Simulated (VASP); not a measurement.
BaCeO3:

```xyz
5
Lattice="4.3449 0.0000 0.0000 0.0000 4.3449 0.0000 0.0000 0.0000 4.3449" Properties=species:S:1:pos:R:3 pbc="T T T"
Ba    0.0000    0.0000    0.0000
Ce    2.1724    2.1724    2.1724
O     2.1724    2.1724    0.0000
O     0.0000    2.1724    2.1724
O     2.1724    0.0000    2.1724
```

```yaml
Program: VASP 6.6.1
Task: relaxation of cell and atoms
Functional: PBE
Potentials_or_basis: VASP PAW PBE potentials, release 64 (Ba_sv, Ce, O)
Cutoff: 600 eV
k_mesh: 4 × 4 × 4
Occupations: fermi-dirac, width 0.1 eV
Spin: no spin polarisation
```

At the start: pressure 11.6 GPa; volume 16.40 Å³/atom.

Where does the relaxation end?

Over 3 steps the energy falls by 50.3 meV/atom and the volume is 17.92 Å³/atom (+9.2 %); space group Pm-3m (No. 221, to 0.05 Å).

The path:
```csv
step,energy change (eV),largest force (eV/Å),pressure (GPa),volume (Å³)
1,0.0000,0.0000,11.62,82.02
2,-0.0648,0.0000,-7.46,96.98
3,-0.2516,0.0000,-0.09,89.59
```

Final structure:
```xyz
5
Lattice="4.4745 0.0000 0.0000 0.0000 4.4745 0.0000 0.0000 0.0000 4.4745" Properties=species:S:1:pos:R:3 pbc="T T T"
Ba    0.0000    0.0000    0.0000
Ce    2.2373    2.2373    2.2373
O     2.2373    2.2373    0.0000
O     0.0000    2.2373    2.2373
O     2.2373    0.0000    2.2373
```

Caveat: without U or exact exchange the f levels are misplaced, which can shift volumes.

Timing: the PBE cell relaxation behind this (5 atoms in its input) took 2.1 min (wall time) on one MPI rank of Intel Xeon Platinum 8488C (Sapphire Rapids). Launch command: `mpirun -np 1 vasp_std > vasp.out`. The host was shared, so the time is rough.
